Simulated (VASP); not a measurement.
# Zr8NO15 (a cell with a defect) (Cubic zirconia) in VASP: electric field gradients with PBE

Aim: the electric field gradients of Zr8NO15 (a cell with a defect) (Cubic zirconia) with PBE.

Program: VASP 6.6.1. These are calculated values, not measurements. Logs are shortened: lines on timing, memory, paths and dates and some standing lists are left out, and cuts for length are marked.

## Step 1: Starting point

The cell holds a defect, 24 atoms: a = 7.170 Å, b = 7.170 Å, c = 7.170 Å, α = 60.00°, β = 60.00°, γ = 60.00°.

## Step 2: Electric field gradients, PBE, collinear spin, typed start

INCAR

```
SYSTEM = Zr8NO15
PREC = Accurate
ENCUT = 520
EDIFF = 1E-8
ISMEAR = -1
SIGMA = 0.01
LREAL = Auto
LASPH = .True.
NELM = 150
ALGO = Normal
ISIF = 2
LWAVE = .False.
LCHARG = .False.
ISPIN = 2
MAGMOM = 0 0 0 0 0 0 0 0 1 0 0 0 0 0 0 0 0 0 0 0 0 0 0 0
LORBIT = 11
LMAXMIX = 4
GGA = PE
LEFG = .True.
NBANDS = 118
```

KPOINTS

```
Automatic mesh
0
Gamma
  3 3 3
  0 0 0
```

POSCAR

```
Zr8NO15
1.0
    0.0000000000      5.0700000000      5.0700000000
    5.0700000000      0.0000000000      5.0700000000
    5.0700000000      5.0700000000      0.0000000000
Zr N O
8 1 15
Direct
    0.0000000000      0.0000000000      0.0000000000
    0.0000000000      0.0000000000      0.5000000000
    0.0000000000      0.5000000000      0.0000000000
    0.0000000000      0.5000000000      0.5000000000
    0.5000000000      0.0000000000      0.0000000000
    0.5000000000      0.0000000000      0.5000000000
    0.5000000000      0.5000000000      0.0000000000
    0.5000000000      0.5000000000      0.5000000000
    0.1250000000      0.1250000000      0.1250000000
    0.1250000000      0.1250000000      0.6250000000
    0.1250000000      0.6250000000      0.1250000000
    0.1250000000      0.6250000000      0.6250000000
    0.6250000000      0.1250000000      0.1250000000
    0.6250000000      0.1250000000      0.6250000000
    0.6250000000      0.6250000000      0.1250000000
    0.6250000000      0.6250000000      0.6250000000
    0.3750000000      0.3750000000      0.3750000000
    0.3750000000      0.3750000000      0.8750000000
    0.3750000000      0.8750000000      0.3750000000
    0.3750000000      0.8750000000      0.8750000000
    0.8750000000      0.3750000000      0.3750000000
    0.8750000000      0.3750000000      0.8750000000
    0.8750000000      0.8750000000      0.3750000000
    0.8750000000      0.8750000000      0.8750000000
```

Potentials or basis: VASP PAW PBE potentials, release 64 (Zr_sv, N, O).

The run is started by

```console
$ cat potpaw_PBE.64/Zr_sv/POTCAR potpaw_PBE.64/N/POTCAR potpaw_PBE.64/O/POTCAR > POTCAR
$ mpirun -np 1 vasp_std > vasp.out
```

OUTCAR:

```text
SYSTEM = Zr8NO15
   PREC = Accurate
   ENCUT = 520
   EDIFF = 1E-8
   ISMEAR = -1
   LREAL = Auto
   LASPH = .True.
   NELM = 150
   ISIF = 2
   ISPIN = 2
   LORBIT = 11
   GGA = PE

 ion  position               nearest neighbor table
   1  0.000  0.000  0.000-   9 2.20  10 2.20  11 2.20  13 2.20  20 2.20  22 2.20  23 2.20  24 2.20
                             5 3.59   2 3.59   3 3.59   2 3.59   4 3.59   6 3.59   3 3.59   4 3.59
   2  0.000  0.000  0.500-   9 2.20  10 2.20  12 2.20  14 2.20  19 2.20  21 2.20  23 2.20  24 2.20
                             6 3.59   1 3.59   4 3.59   1 3.59   3 3.59   5 3.59   3 3.59   4 3.59
   3  0.000  0.500  0.000-   9 2.20  11 2.20  12 2.20  15 2.20  18 2.20  21 2.20  22 2.20  24 2.20
                             7 3.59   1 3.59   4 3.59   2 3.59   4 3.59   8 3.59   1 3.59   2 3.59
   4  0.000  0.500  0.500-  10 2.20  11 2.20  12 2.20  16 2.20  17 2.20  21 2.20  22 2.20  23 2.20
                             8 3.59   2 3.59   3 3.59   1 3.59   3 3.59   7 3.59   1 3.59   2 3.59
   5  0.500  0.000  0.000-   9 2.20  13 2.20  14 2.20  15 2.20  18 2.20  19 2.20  20 2.20  24 2.20
                             7 3.59   1 3.59   6 3.59   2 3.59   6 3.59   8 3.59   3 3.59   7 3.59
   6  0.500  0.000  0.500-  10 2.20  13 2.20  14 2.20  16 2.20  17 2.20  19 2.20  20 2.20  23 2.20
                             8 3.59   2 3.59   5 3.59   1 3.59   5 3.59   7 3.59   4 3.59   7 3.59
   7  0.500  0.500  0.000-  11 2.20  13 2.20  15 2.20  16 2.20  17 2.20  18 2.20  20 2.20  22 2.20
                             8 3.59   3 3.59   5 3.59   4 3.59   6 3.59   8 3.59   1 3.59   5 3.59
   8  0.500  0.500  0.500-  12 2.20  14 2.20  15 2.20  16 2.20  17 2.20  18 2.20  19 2.20  21 2.20
                             7 3.59   4 3.59   6 3.59   3 3.59   5 3.59   7 3.59   2 3.59   5 3.59
   9  0.125  0.125  0.125-   1 2.20   2 2.20   3 2.20   5 2.20
  10  0.125  0.125  0.625-   1 2.20   2 2.20   4 2.20   6 2.20
  11  0.125  0.625  0.125-   1 2.20   3 2.20   4 2.20   7 2.20
  12  0.125  0.625  0.625-   2 2.20   3 2.20   4 2.20   8 2.20
  13  0.625  0.125  0.125-   1 2.20   5 2.20   6 2.20   7 2.20
  14  0.625  0.125  0.625-   2 2.20   5 2.20   6 2.20   8 2.20
[... 8 lines left out ...]
  23  0.875  0.875  0.375-   1 2.20   2 2.20   4 2.20   6 2.20
  24  0.875  0.875  0.875-   1 2.20   2 2.20   3 2.20   5 2.20

  LATTYP: Found a face centered cubic cell.
 ALAT       =    10.1400000000

  Lattice vectors:

 A1 = (   0.0000000000,   5.0700000000,   5.0700000000)
 A2 = (   5.0700000000,   0.0000000000,   5.0700000000)
 A3 = (   5.0700000000,   5.0700000000,   0.0000000000)

Analysis of symmetry for initial positions (statically):
=====================================================================
 Subroutine PRICEL returns:
 Original cell was already a primitive cell.

 Routine SETGRP: Setting up the symmetry group for a
 face centered cubic supercell.

 Subroutine GETGRP returns: Found 24 space group operations
 (whereof  6 operations were pure point group operations)
 out of a pool of 48 trial point group operations.

The static configuration has the point symmetry C_3v.
 The point group associated with its full space group is T_d .

Analysis of symmetry for dynamics (positions and initial velocities):
=====================================================================
 Subroutine PRICEL returns:
 Original cell was already a primitive cell.

 Routine SETGRP: Setting up the symmetry group for a
 face centered cubic supercell.

 Subroutine GETGRP returns: Found 24 space group operations
 (whereof  6 operations were pure point group operations)
 out of a pool of 48 trial point group operations.

The dynamic configuration has the point symmetry C_3v.
 The point group associated with its full space group is T_d .

Analysis of structural, dynamic, and magnetic symmetry:
=====================================================================
 Subroutine PRICEL returns:
 Original cell was already a primitive cell.

 Routine SETGRP: Setting up the symmetry group for a
 face centered cubic supercell.

 Subroutine GETGRP returns: Found 24 space group operations
 (whereof  6 operations were pure point group operations)
 out of a pool of 48 trial point group operations.

The overall configuration has the point symmetry C_3v.
 The point group associated with its full space group is T_d .

 Subroutine INISYM returns: Found 24 space group operations
 (whereof  6 operations are pure point group operations),
 and found     1 'primitive' translations

----------------------------------------------------------------------------------------
[... 176 lines left out ...]
      1     -40.6937      1.00000
      2     -40.6581      1.00000
      3     -40.6581      1.00000
      4     -40.6581      1.00000
      5     -40.4391      1.00000
      6     -40.4080      1.00000
[... 429 lines left out ...]
    106      11.8287      0.00000
    107      11.8933      0.00000
 Fermi energy:         7.6132871411

 spin component 2

 k-point     1 :       0.0000    0.0000    0.0000
  band No.  band energies     occupation
      1     -40.6952      1.00000
      2     -40.6597      1.00000
      3     -40.6597      1.00000
      4     -40.6597      1.00000
      5     -40.4400      1.00000
      6     -40.4091      1.00000
[... 429 lines left out ...]
    106      11.8611      0.00000
    107      11.9114      0.00000
 [bands above 107 left out]

------------------------ aborting loop because EDIFF is reached ----------------------------------------

  FORCE on cell =-STRESS in cart. coord.  units (eV):
  Direction    XX          YY          ZZ          XY          YZ          ZX
  --------------------------------------------------------------------------------------
  -------------------------------------------------------------------------------------
  Total       13.8960068     13.8960068     13.8960068     -0.0000000     -0.0000000      0.0000000
  in kB       85.4174746     85.4174746     85.4174746     -0.0000000     -0.0000000      0.0000000
  external PRESSURE =      85.4174746 kB  Pullay stress =       0.0000000 kB

 VOLUME and BASIS-vectors are now :
 -----------------------------------------------------------------------------
  energy-cutoff  :      520.00
  volume of cell :      260.65
      direct lattice vectors                 reciprocal lattice vectors
     0.000000000  5.070000000  5.070000000    -0.098619329  0.098619329  0.098619329
     5.070000000  0.000000000  5.070000000     0.098619329 -0.098619329  0.098619329
     5.070000000  5.070000000  0.000000000     0.098619329  0.098619329 -0.098619329

 POSITION                                       TOTAL-FORCE (eV/Angst)
 -----------------------------------------------------------------------------------
      0.00000      0.00000      0.00000         0.180980      0.180980      0.180980
      2.53500      2.53500      0.00000        -0.180980     -0.180980      0.180980
      2.53500      0.00000      2.53500        -0.180980      0.180980     -0.180980
      5.07000      2.53500      2.53500        -0.143907      0.143907      0.143907
      0.00000      2.53500      2.53500         0.180980     -0.180980     -0.180980
      2.53500      5.07000      2.53500         0.143907     -0.143907      0.143907
[... 16 lines left out ...]
      6.33750      6.33750      8.87250        -0.000000     -0.000000     -0.408139
      8.87250      8.87250      8.87250        -0.000000     -0.000000     -0.000000
 -----------------------------------------------------------------------------------
    total drift:                                0.000000      0.000000     -0.000000

  FREE ENERGIE OF THE ION-ELECTRON SYSTEM (eV)
  ---------------------------------------------------
  free  energy   TOTEN  =      -226.1379813269 eV

  energy  without entropy=     -226.1374985312  energy(sigma->0) =     -226.13773993

 Electric field gradients (V/A^2)
---------------------------------------------------------------------
 ion       V_xx      V_yy      V_zz      V_xy      V_xz      V_yz
---------------------------------------------------------------------
   1      -0.000    -0.000     0.000    -9.150    -9.150    -9.150
   2       0.000     0.000    -0.000    -9.150     9.150     9.150
   3       0.000    -0.000     0.000     9.150    -9.150     9.150
   4      -0.000     0.000     0.000    -0.934    -0.934     0.934
   5      -0.000     0.000     0.000     9.150     9.150    -9.150
   6       0.000    -0.000     0.000    -0.934     0.934    -0.934
[... 16 lines left out ...]
  23      -5.781    -5.781    11.562    -0.387     0.003     0.003
  24       0.000     0.000     0.000     0.003     0.003     0.003
---------------------------------------------------------------------

 Electric field gradients after diagonalization (V/A^2)
 (convention: |V_zz| > |V_xx| > |V_yy|)
----------------------------------------------------------------------
 ion       V_xx      V_yy      V_zz     asymmetry (V_yy - V_xx)/ V_zz
----------------------------------------------------------------------
   1       9.150     9.150   -18.300       0.000
   2       9.150     9.150   -18.299       0.000
   3       9.150     9.150   -18.299       0.000
   4      -0.934    -0.934     1.867       0.000
   5       9.150     9.150   -18.299       0.000
   6      -0.934    -0.934     1.867       0.000
[... 16 lines left out ...]
  23      -6.168    -5.394    11.562       0.067
  24      -0.003    -0.003     0.005       0.000
----------------------------------------------------------------------

           NMR quadrupolar parameters

 Cq : quadrupolar parameter    Cq=e*Q*V_zz/h
 eta: asymmetry parameters     (V_yy - V_xx)/ V_zz
 Q  : nuclear electric quadrupole moment in mb (millibarn)
----------------------------------------------------------------------
 ion       Cq(MHz)       eta       Q (mb)
----------------------------------------------------------------------
   1      -0.044       0.000       1.000
   2      -0.044       0.000       1.000
   3      -0.044       0.000       1.000
   4       0.005       0.000       1.000
   5      -0.044       0.000       1.000
   6       0.005       0.000       1.000
[... 16 lines left out ...]
  23       0.028       0.067       1.000
  24       0.000       0.000       1.000
----------------------------------------------------------------------

 total charge

# of ion       s       p       d       tot
------------------------------------------
    1        2.174   6.056   1.361   9.591
    2        2.174   6.056   1.361   9.591
    3        2.174   6.056   1.361   9.591
    4        2.171   6.055   1.325   9.551
    5        2.174   6.056   1.361   9.591
    6        2.171   6.055   1.325   9.551
[... 16 lines left out ...]
   23        1.567   3.535   0.000   5.102
   24        1.571   3.529   0.000   5.100
--------------------------------------------------
tot         42.158 103.982  10.741 156.881

 magnetization (x)

# of ion       s       p       d       tot
------------------------------------------
    1       -0.000   0.002  -0.004  -0.002
    2       -0.000   0.002  -0.004  -0.002
    3       -0.000   0.002  -0.004  -0.002
    4       -0.000   0.000  -0.003  -0.003
    5       -0.000   0.002  -0.004  -0.002
    6       -0.000   0.000  -0.003  -0.003
[... 16 lines left out ...]
   23        0.001   0.041   0.000   0.042
   24        0.001   0.079   0.000   0.080
--------------------------------------------------
tot          0.015   0.803  -0.028   0.789
```

Run time: 7.9 min. Hardware: 1 thread of Intel Xeon 6975P-C (Granite Rapids), shared host; peak memory 0.61 GiB.

Results:

* Free energy: -226.1380 eV
* Pressure: 8.5 GPa
* Largest force: 0.408 eV/Å
* Band gap on the k mesh: none (metal or under the smearing width)
* Net moment: 0.99 μB per cell
* Site moments: Zr -0.00; N +0.35; O +0.01, +0.05, +0.04, +0.08 μB
* Valence electrons inside the program's atomic spheres: Zr 9.59, 9.55; N 3.74; O 5.11, 5.10

Forces on the atoms (eV/Å):
```
Zr   0.181  0.181  0.181
Zr  -0.181 -0.181  0.181
Zr  -0.181  0.181 -0.181
Zr  -0.144  0.144  0.144
Zr   0.181 -0.181 -0.181
Zr   0.144 -0.144  0.144
Zr   0.144  0.144 -0.144
Zr  -0.144 -0.144 -0.144
N    0.000  0.000  0.000
O    0.000  0.000  0.075
O    0.000  0.075  0.000
O   -0.075  0.000  0.000
O    0.075  0.000  0.000
O    0.000 -0.075  0.000
O    0.000  0.000 -0.075
O    0.000  0.000  0.000
O    0.000  0.000  0.000
O    0.000  0.000  0.408
O    0.000  0.408  0.000
O   -0.408  0.000  0.000
O    0.408  0.000  0.000
O    0.000 -0.408  0.000
O    0.000  0.000 -0.408
O    0.000  0.000  0.000
```

Levels at points of the mesh, in eV from the Fermi level:
Spin up:
```tsv
k point	band 93	band 94	band 95	band 96	band 97	band 98	band 99	band 100
(0.00, 0.00, 0.00)	-0.68	-0.03	-0.03	-0.03	3.16	3.16	3.60	3.60
```
Spin down:
```
           k point  band 92  band 93  band 94  band 95  band 96  band 97
(0.00, 0.00, 0.00)    -0.59    -0.59     0.26     0.26     0.26     3.16
```

Electric field gradients, principal values (V/Å²):
```tsv
atom	Vxx	Vyy	Vzz
1 Zr	9.150	9.150	-18.300
2 Zr	9.150	9.150	-18.299
3 Zr	9.150	9.150	-18.299
4 Zr	-0.934	-0.934	1.867
5 Zr	9.150	9.150	-18.299
6 Zr	-0.934	-0.934	1.867
7 Zr	-0.934	-0.934	1.867
8 Zr	-0.934	-0.934	1.867
9 N	-0.001	-0.001	0.003
10 O	1.183	1.296	-2.479
11 O	1.183	1.296	-2.479
12 O	1.188	1.295	-2.483
13 O	1.183	1.296	-2.479
14 O	1.188	1.295	-2.483
15 O	1.188	1.295	-2.483
16 O	-0.003	-0.003	0.005
17 O	-0.003	-0.003	0.005
18 O	-5.389	-6.173	11.562
19 O	-5.389	-6.173	11.562
20 O	-5.394	-6.168	11.562
21 O	-5.389	-6.173	11.562
22 O	-5.394	-6.168	11.562
23 O	-5.394	-6.168	11.562
24 O	-0.003	-0.003	0.005
```
